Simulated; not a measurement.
# Co (P6_3/mmc): a series of runs

The runs below take Co through single point, with PBE.

All numbers are computed with an electronic-structure code; they aren't measurements. Logs are shortened: lines on timing, memory, paths and dates and some standing lists are left out, and cuts for length are marked.

**1. The structure**

The structure is hexagonal, space group P6_3/mmc (No. 194). The conventional cell has a = 2.472 Å, b = 2.472 Å, c = 4.021 Å, α = 90.00°, β = 90.00°, γ = 120.00°. Around Co (site symmetry -6m2) lie 12 Co at 2.47 Å.

**2. Single point, PBE, collinear spin, ferromagnetic start**

Contents of input.yaml:

```yaml
crystal:
  lattice:
    - [2.4719999032, 0.0, 0.0]
    - [-1.2359999516, 2.1408147143, 0.0]
    - [0.0, 0.0, 4.02114408]
  atoms:
    - { symbol: Co, position: [0.6666666667, 0.3333333333, 0.75], spin: 2.5 }
    - { symbol: Co, position: [0.3333333333, 0.6666666667, 0.25], spin: 2.5 }
hamiltonian:
  xc: pbe
  pseudopotentials: { kind: paw }
magnetization:
  spin_polarized: true
  initial_magnetization: 5.0
  spin_locking: { lock_magnetization: hard }
kpoints:
  mp_grid: { grid: [10, 10, 6] }
scf:
  occupations: { method: fermi_dirac, width: 0.05 }
  lower_state_search: "off"
output:
  forces: true
  stress: true
  eigenvalues: true
  write_density: true
  write_potential: true
  elf: true
  volumetric_format: npy
```

Potentials or basis: built-in PAW.

Launch:

```bash
$ dft run input.yaml --threads 2 --pin off --max-ram 5632MiB --backend cpu --events-out ev --progress --plain --runs-dir out
```

Output:

```text
Warning: output.stress: scf.convergence.dr2_threshold = 1e-7 eV (the SCF's general default) is looser than the 2e-10 eV advised for a printed stress (1e-10 eV for each atom of the cell: 2). What an SCF threshold leaves in a stress goes as its square root, and in the free energy as the threshold itself, and one threshold admits the most on a small cell: of the crystals measured, under no hybrid functional and no lock of the moments, on runs that ended without the residual-converged pass, on stresses that held no estimate of that error, the worst erred by over 100 MPa in a component at 1e-7 eV an atom and by under 5 at 1e-10. Set scf.convergence.dr2_threshold to 2e-10 eV or tighter. The threshold is an SCF's pass mark: one that does not reach it within its budget of iterations ends unconverged, or closes short of it on a stop that the run arms, and scf.convergence.dr2_threshold's page says what that costs each kind of run
Warning: RAYON_NUM_THREADS=2 ignored (pool sized by the plan → 2); use --threads N
Engine: dft, aarch64-unknown-linux-gnu
Pseudopotentials: kind: paw
Pseudopotential: Co, paw, valence charge 17, recommended cutoff 420 eV (normal), Co.paw
Functional definition: PBE
  parameter kappa = 0.804
  parameter beta = 0.06672455060314922
  exchange = pbe_x(kappa = kappa, mu = beta*pi^2/3)
  correlation = pbe_c(beta = beta)
Crystal: 2 atoms, lattice volume = 21.280 Å³
Basis set: ecut = 420 eV, 391 PW (Γ), exchange–correlation on 36×36×54 points (8 copies of the dense FFT grid, shifted against one another)
Bands: 24, of which v1, the nominal top of the filled ones, is band 17 counted from 1 (16 counted from 0)
Symmetry: 24 space group operations
Space group: P63/mmc (ITA 194), of the structure as read, at distance tolerance 2.8e-5 Å
Magnetic group: BNS 194.263 (UNI 1493), of the structure as read, at distance tolerance 2.8e-5 Å
k-points: 56 of 600
Non-local potential: Co, projectors of the file, l = 0: 3, l = 1: 2, l = 2: 3, l = 3: 1
PAW form: soft (Blöchl's): semilocal exchange-correlation on the pseudo side does not see the compensation charge
PAW one-centre angular grid: Co, 590 points (default); XC on 64 Gauss nodes
Initial density: superposition of atomic densities (chi_scale 0.1, normalization cell)
Starting moments: Σ|m| = 5 μB on 2 of 2 sites
Initial wavefunctions: pseudopotential atomic-orbital guess
Functional: x = pbe(κ = 0.804, μ = 0.2195149727645171), c = pbe(β = 0.06672455060314922)
iter 1 solved again at ethr=2.24e-3 eV; its pass at ethr=3.10e-3 eV (dr2=7.61e-1 eV) is discarded
SCF iter   1: F=—  HF=-10250.840598 eV  |F-HF|=—  |Δ(HF+E_count)|=         —  Δρ=7.86e-2 (↑2.25e-2 ↓7.86e-2)  dr2=7.61e-1  dr2_m=3.58e-1  M=5.000 μB ∫|m|=5.000 μB  β_m=0.30  ethr=2.24e-3  ⟨swp⟩=1.0  Hψ=13747  notcnv=0
preconditioner: auto → none  [metal: Δε(μ)=0.004 eV  Ē_g=9.114 eV  σ=0.050 eV  W_gap=0.02  n_scr=8 (ndim 8)  ℏωp=34.2 eV  f_vac=0.000  D(μ)=2.67/eV (n_scr^D=36)  sad-step TF]
SCF iter   2: F=—  HF=-10250.808954 eV  |F-HF|=—  |Δ(HF+E_count)|=   3.16e-2  Δρ=4.57e-2 (↑2.13e-2 ↓4.57e-2)  dr2=1.73e-1  dr2_m=1.92e-1  M=5.000 μB ∫|m|=5.000 μB  β_m=0.54  ethr=2.24e-3  ⟨swp⟩=2.1  Hψ=3506  notcnv=0
SCF iter   3: F=—  HF=-10250.866872 eV  |F-HF|=—  |Δ(HF+E_count)|=   5.79e-2  Δρ=2.37e-2 (↑7.55e-3 ↓2.37e-2)  dr2=1.21e-1  dr2_m=1.62e-2  M=5.000 μB ∫|m|=5.000 μB  β_m=0.50  ethr=5.10e-4  ⟨swp⟩=2.6  Hψ=4882  notcnv=0  defer=40
SCF iter   4: F=—  HF=-10250.845097 eV  |F-HF|=—  |Δ(HF+E_count)|=   2.18e-2  Δρ=5.22e-3 (↑5.22e-3 ↓4.45e-3)  dr2=6.09e-3  dr2_m=3.02e-4  M=5.000 μB ∫|m|=5.000 μB  β_m=0.72  ethr=3.56e-4  ⟨swp⟩=2.4  Hψ=4823  notcnv=0  defer=65
SCF iter   5: F=—  HF=-10250.849703 eV  |F-HF|=—  |Δ(HF+E_count)|=   4.61e-3  Δρ=2.33e-3 (↑2.33e-3 ↓1.28e-3)  dr2=1.26e-3  dr2_m=6.82e-5  M=5.000 μB ∫|m|=5.000 μB  β_m=0.86  ethr=1.79e-5  ⟨swp⟩=2.0  Hψ=5189  notcnv=0  defer=95
SCF iter   6: F=—  HF=-10250.849703 eV  |F-HF|=—  |Δ(HF+E_count)|=   4.89e-7  Δρ=2.70e-4 (↑9.41e-5 ↓2.70e-4)  dr2=1.37e-5  dr2_m=2.03e-6  M=5.000 μB ∫|m|=5.000 μB  β_m=0.89  ethr=3.71e-6  ⟨swp⟩=2.1  Hψ=3860  notcnv=0  defer=95
SCF iter   7: F=—  HF=-10250.849703 eV  |F-HF|=—  |Δ(HF+E_count)|=   6.74e-7  Δρ=1.10e-4 (↑3.59e-5 ↓1.10e-4)  dr2=1.78e-6  dr2_m=3.46e-7  M=5.000 μB ∫|m|=5.000 μB  β_m=0.95  ethr=4.04e-8  ⟨swp⟩=1.9  Hψ=3387  notcnv=0  defer=95
iter 8 met the thresholds in force, and the SCF goes on: an eigenvalue changes by 0.57 meV, over its tolerance of 0.50 meV (output.eigenvalues, Limitations)
SCF iter   8: F=-10250.849703 eV  HF=-10250.849703 eV  |F-HF|=2.21e-8  |Δ(HF+E_count)|=   3.57e-9  Δρ=1.41e-5 (↑1.32e-5 ↓1.41e-5)  dr2=4.14e-8  dr2_m=3.36e-9  M=5.000 μB ∫|m|=5.000 μB  β_m=0.87  ethr=2.94e-10  ⟨swp⟩=7.6  Hψ=16518  notcnv=0
SCF iter   9: F=-10250.849703 eV  HF=-10250.849703 eV  |F-HF|=4.04e-10  |Δ(HF+E_count)|=   6.42e-9  Δρ=4.01e-6 (↑2.89e-6 ↓4.01e-6)  dr2=1.86e-9  dr2_m=5.11e-10  M=5.000 μB ∫|m|=5.000 μB  ethr=1.22e-10  ⟨swp⟩=5.0  Hψ=13390  notcnv=0
SCF 1 converged in 9 iterations: F = -10250.849703 eV  dr2 = 1.86e-9
SCF converged after 9 iterations
Stability checked in part: among states of this total moment the steps that led to this state did not find it unstable. No probe was made; neither looks for a lower state of another moment (fixed_total_moment; see scf.lower_state_search)
an eigenvalue changed by more than its tolerance at an iteration that met the thresholds in force, so the SCF went on 1 time: the last check found none over its tolerance
Magnetization: 5.0000 μB (19.5000 up, 14.5000 down)
Absolute magnetization: 5.0000 μB (∫|ρ↑−ρ↓|, with the PAW one-centre terms)
Spin contamination: 0.0235 ħ² per cell (⟨S²⟩ above its minimum at these occupations)
Per-site moments (μB) at R_I (Å): [(2.4148877314724406, 1.017072079847606), (2.4148877314724406, 1.017072079847606)]
Free energy (F): -10250.849703 eV
Harris-Foulkes:  -10250.849703 eV  (|F-HF|=4.04e-10)
Internal energy: -10250.827316 eV  (E = F + TS)
E sigma→0 (E₀):  -10250.838509 eV
Entropy (-TS):   -0.022387 eV (-11.193 meV/atom)
Fermi energy:    20.391641 (↑ 22.089778, ↓ 18.693504) eV
--- Per-component energies (eV) ---
  E_band       = -483.727753
  E_kinetic    = 905.512790
  E_local      = -5588.744304  (includes V_loc(G=0)·N_el)
  E_nonlocal   = 904.223407
  E_hartree    = 2338.022987
  E_xc         = -318.968069
  E_vxc        = -411.672322  (∫ρ·V_xc dr)
  E_paw        = -3026.321239  (= ΣΔE_a)
  E_vpaw       = -969.090092  (= ΣTr[D̂ρ^β])
  E_aug_tail   = 0.000157  (compensation charges beyond the density's cutoff)
  E_ewald      = -5464.553046
  E_smearing   = -0.022387  (= −TS)
  E_closure    = 0.000000  (closes the sum)
  Σ components = -10250.849703   (vs F -10250.849703, Δ=0.00e0)
--- Forces (eV/Å), atoms counted from 1 ---
  atom   1  Co     0.00000000    -0.00000000     0.00000000
  atom   2  Co     0.00000000     0.00000000     0.00000000
  max |Σ_I F_I| component: 0.00e0 eV/Å
--- Stress (GPa, compression-positive) ---
       26.807804      -0.000000       0.000000
       -0.000000      26.807804       0.000000
        0.000000       0.000000      33.851637
  P = ⅓ Tr σ = 29.1557 GPa (291.557 kbar)
--- Band table (eV; the first three rows and the last of 112) ---
  k-point 0 ↑: bands = ["-77.7051", "-77.6458", "-41.0572", "-40.7961", "-40.7961", "-40.7475", "-40.7475", "-40.7160", "9.6932", "13.3903", "15.8694", "15.8694", "15.8821", "16.1774", "16.1774", "16.5309", "16.5309", "17.6257", "17.6257", "18.5738", "25.0551", "40.8482", "43.4306", "43.4306"]
  k-point 1 ↑: bands = ["-77.7012", "-77.6498", "-41.0347", "-40.7929", "-40.7929", "-40.7508", "-40.7508", "-40.7392", "9.9740", "13.3359", "15.8060", "15.8060", "15.8134", "16.1053", "16.1053", "16.6915", "16.6915", "17.5664", "17.6081", "17.6081", "26.6075", "40.6854", "42.0163", "43.3949"]
  k-point 2 ↑: bands = ["-77.6904", "-77.6607", "-40.9729", "-40.8023", "-40.7840", "-40.7840", "-40.7597", "-40.7597", "10.7774", "12.9543", "15.6582", "15.7520", "15.7520", "15.9458", "15.9458", "16.1428", "17.0093", "17.0093", "17.5188", "17.5188", "29.8535", "37.7514", "41.1510", "42.3905"]
  k-point 55 ↓: bands = ["-74.8115", "-74.8115", "-38.2717", "-38.2717", "-38.1797", "-38.1797", "-38.0350", "-38.0350", "16.2824", "16.2824", "16.9471", "16.9471", "17.4424", "17.4424", "19.0226", "19.0226", "20.3218", "20.3218", "24.8402", "24.8402", "28.2522", "28.2522", "30.0982", "30.0982"]
```

rho_z.tsv:

```text
# z_ang	rho[e/angstrom^3]	rho_spin[e/angstrom^3]
# format = dft-planar-average/11
# lattice	2.471999903	0.000000000	0.000000000
# lattice	-1.235999952	2.140814714	0.000000000
# lattice	0.000000000	0.000000000	4.021144080
# sites	2
# site	27	1.235999952	0.713604905	3.015858060
# site	27	0.000000000	1.427209810	1.005286020
0.000000	3.292524e-1	2.281414e-2
0.148931	3.579277e-1	2.983113e-2
0.297863	4.771359e-1	5.477714e-2
0.446794	7.779275e-1	1.064782e-1
0.595725	1.438075e0	2.086918e-1
0.744656	2.602274e0	3.943870e-1
[... 19 lines left out ...]
3.723282	4.771359e-1	5.477714e-2
3.872213	3.579277e-1	2.983113e-2
```

Wall time 3.3 s (2 threads of Arm Neoverse V1, shared host); peak memory 0.3 GiB.

What came out:

```yaml
Free_energy: -10250.8497 eV
Pressure: 29.2 GPa
Net_moment: 5.00 μB per cell
Absolute_moment: 5.00 μB per cell
Site_moments: Co +2.41 μB
```

Caveat: the pressure on the cell as given is tens of GPa; the total moment is fixed, so each spin has its own Fermi level; the thresholds are loose for stress.

**3. Single point, PBE, collinear spin, ferromagnetic start**

Contents of input.yaml:

```yaml
crystal:
  lattice:
    - [2.4719999032, 0.0, 0.0]
    - [-1.2359999516, 2.1408147143, 0.0]
    - [0.0, 0.0, 4.02114408]
  atoms:
    - { symbol: Co, position: [0.6666666667, 0.3333333333, 0.75], spin: 3.0 }
    - { symbol: Co, position: [0.3333333333, 0.6666666667, 0.25], spin: 3.0 }
hamiltonian:
  xc: pbe
  pseudopotentials: { kind: paw }
magnetization:
  spin_polarized: true
  initial_magnetization: 6.0
  spin_locking: { lock_magnetization: hard }
kpoints:
  mp_grid: { grid: [10, 10, 6] }
scf:
  occupations: { method: fermi_dirac, width: 0.05 }
  lower_state_search: "off"
output:
  forces: true
  stress: true
  eigenvalues: true
```

Potentials or basis: built-in PAW.

Launch:

```bash
$ dft run input.yaml --threads 2 --pin off --max-ram 5632MiB --backend cpu --events-out ev --progress --plain --runs-dir out
```

Output:

```text
Warning: output.stress: scf.convergence.dr2_threshold = 1e-7 eV (the SCF's general default) is looser than the 2e-10 eV advised for a printed stress (1e-10 eV for each atom of the cell: 2). What an SCF threshold leaves in a stress goes as its square root, and in the free energy as the threshold itself, and one threshold admits the most on a small cell: of the crystals measured, under no hybrid functional and no lock of the moments, on runs that ended without the residual-converged pass, on stresses that held no estimate of that error, the worst erred by over 100 MPa in a component at 1e-7 eV an atom and by under 5 at 1e-10. Set scf.convergence.dr2_threshold to 2e-10 eV or tighter. The threshold is an SCF's pass mark: one that does not reach it within its budget of iterations ends unconverged, or closes short of it on a stop that the run arms, and scf.convergence.dr2_threshold's page says what that costs each kind of run
Warning: RAYON_NUM_THREADS=2 ignored (pool sized by the plan → 2); use --threads N
Engine: dft, aarch64-unknown-linux-gnu
Pseudopotentials: kind: paw
Pseudopotential: Co, paw, valence charge 17, recommended cutoff 420 eV (normal), Co.paw
Functional definition: PBE
  parameter kappa = 0.804
  parameter beta = 0.06672455060314922
  exchange = pbe_x(kappa = kappa, mu = beta*pi^2/3)
  correlation = pbe_c(beta = beta)
Crystal: 2 atoms, lattice volume = 21.280 Å³
Basis set: ecut = 420 eV, 391 PW (Γ), exchange–correlation on 36×36×54 points (8 copies of the dense FFT grid, shifted against one another)
Bands: 24, of which v1, the nominal top of the filled ones, is band 17 counted from 1 (16 counted from 0)
Symmetry: 24 space group operations
Space group: P63/mmc (ITA 194), of the structure as read, at distance tolerance 2.8e-5 Å
Magnetic group: BNS 194.263 (UNI 1493), of the structure as read, at distance tolerance 2.8e-5 Å
k-points: 56 of 600
Non-local potential: Co, projectors of the file, l = 0: 3, l = 1: 2, l = 2: 3, l = 3: 1
PAW form: soft (Blöchl's): semilocal exchange-correlation on the pseudo side does not see the compensation charge
PAW one-centre angular grid: Co, 590 points (default); XC on 64 Gauss nodes
Initial density: superposition of atomic densities (chi_scale 0.1, normalization cell)
Starting moments: Σ|m| = 6 μB on 2 of 2 sites
Initial wavefunctions: pseudopotential atomic-orbital guess
Functional: x = pbe(κ = 0.804, μ = 0.2195149727645171), c = pbe(β = 0.06672455060314922)
SCF iter   1: F=—  HF=-10248.631056 eV  |F-HF|=—  |Δ(HF+E_count)|=         —  Δρ=8.11e-2 (↑4.20e-2 ↓8.11e-2)  dr2=1.50e0  dr2_m=2.57e-1  M=6.000 μB ∫|m|=6.000 μB  β_m=0.30  ethr=3.10e-3  ⟨swp⟩=5.4  Hψ=10174  notcnv=0
preconditioner: auto → none  [metal: Δε(μ)=0.029 eV  Ē_g=8.920 eV  σ=0.050 eV  W_gap=0.14  n_scr=8 (ndim 8)  ℏωp=34.2 eV  f_vac=0.000  D(μ)=2.70/eV (n_scr^D=36)  sad-step TF]
SCF iter   2: F=—  HF=-10248.497526 eV  |F-HF|=—  |Δ(HF+E_count)|=   1.34e-1  Δρ=4.20e-2 (↑2.53e-2 ↓4.20e-2)  dr2=3.68e-1  dr2_m=1.21e-1  M=6.000 μB ∫|m|=6.000 μB  β_m=0.49  ethr=3.10e-3  ⟨swp⟩=2.0  Hψ=4142  notcnv=0  defer=153
SCF iter   3: F=—  HF=-10248.482311 eV  |F-HF|=—  |Δ(HF+E_count)|=   1.52e-2  Δρ=1.42e-2 (↑9.68e-3 ↓1.42e-2)  dr2=6.82e-2  dr2_m=8.48e-3  M=6.000 μB ∫|m|=6.000 μB  β_m=0.52  ethr=1.08e-3  ⟨swp⟩=2.0  Hψ=3095  notcnv=0  defer=156
[... 10 lines left out ...]
Absolute magnetization: 6.0000 μB (∫|ρ↑−ρ↓|, with the PAW one-centre terms)
Spin contamination: 0.0140 ħ² per cell (⟨S²⟩ above its minimum at these occupations)
Per-site moments (μB) at R_I (Å): [(2.7883535777507564, 1.017072079847606), (2.7883535777507555, 1.017072079847606)]
Free energy (F): -10248.483108 eV
Harris-Foulkes:  -10248.483108 eV  (|F-HF|=6.64e-9)
Internal energy: -10248.458459 eV  (E = F + TS)
E sigma→0 (E₀):  -10248.470783 eV
Entropy (-TS):   -0.024649 eV (-12.325 meV/atom)
Fermi energy:    21.728199 (↑ 24.979990, ↓ 18.476408) eV
--- Per-component energies (eV) ---
  E_band       = -490.662119
  E_kinetic    = 903.936896
  E_local      = -5571.989333  (includes V_loc(G=0)·N_el)
  E_nonlocal   = 900.790518
  E_hartree    = 2325.251786
  E_xc         = -319.490383
  E_vxc        = -412.380866  (∫ρ·V_xc dr)
  E_paw        = -3022.405055  (= ΣΔE_a)
  E_vpaw       = -961.536075  (= ΣTr[D̂ρ^β])
  E_aug_tail   = 0.000158  (compensation charges beyond the density's cutoff)
  E_ewald      = -5464.553046
  E_smearing   = -0.024649  (= −TS)
  E_closure    = 0.000000  (closes the sum)
  Σ components = -10248.483108   (vs F -10248.483108, Δ=0.00e0)
--- Forces (eV/Å), atoms counted from 1 ---
  atom   1  Co    -0.00000000    -0.00000000     0.00000000
  atom   2  Co    -0.00000000     0.00000000     0.00000000
  max |Σ_I F_I| component: 5.55e-17 eV/Å
--- Stress (GPa, compression-positive) ---
       50.310758       0.000000       0.000000
        0.000000      50.310758       0.000000
        0.000000       0.000000      55.446770
  P = ⅓ Tr σ = 52.0228 GPa (520.228 kbar)
--- Band table (eV; the first three rows and the last of 112) ---
  k-point 0 ↑: bands = ["-78.2056", "-78.1474", "-41.5345", "-41.2780", "-41.2780", "-41.2300", "-41.2300", "-41.1981", "9.4862", "13.0674", "15.4606", "15.4606", "15.4846", "15.7621", "15.7621", "16.0952", "16.0952", "17.1729", "17.1729", "18.3622", "24.7381", "40.6672", "43.1884", "43.1884"]
  k-point 1 ↑: bands = ["-78.2017", "-78.1513", "-41.5122", "-41.2748", "-41.2748", "-41.2332", "-41.2332", "-41.2210", "9.7668", "13.0250", "15.3967", "15.3967", "15.4179", "15.6910", "15.6910", "16.2546", "16.2546", "17.1557", "17.1557", "17.3217", "26.3113", "40.5076", "41.7741", "43.1862"]
  k-point 2 ↑: bands = ["-78.1911", "-78.1620", "-41.4514", "-41.2832", "-41.2660", "-41.2660", "-41.2420", "-41.2420", "10.5684", "12.6895", "15.2697", "15.3426", "15.3426", "15.5336", "15.5336", "15.8313", "16.5679", "16.5679", "17.0682", "17.0682", "29.5774", "37.5057", "40.9593", "42.1953"]
  k-point 55 ↓: bands = ["-74.9585", "-74.9585", "-38.4003", "-38.4003", "-38.3090", "-38.3090", "-38.1688", "-38.1688", "16.3168", "16.3168", "16.9563", "16.9563", "17.4678", "17.4678", "18.9608", "18.9608", "20.2169", "20.2169", "24.9223", "24.9223", "28.3397", "28.3397", "30.2113", "30.2113"]
```

Wall time 2.1 s (2 threads of Arm Neoverse V1, shared host); peak memory 0.29 GiB.

What came out:

```yaml
Free_energy: -10248.4831 eV
Pressure: 52.0 GPa
Net_moment: 6.00 μB per cell
Absolute_moment: 6.00 μB per cell
Site_moments: Co +2.79 μB
```

Caveat: the pressure on the cell as given is tens of GPa; the total moment is fixed, so each spin has its own Fermi level; the thresholds are loose for stress.
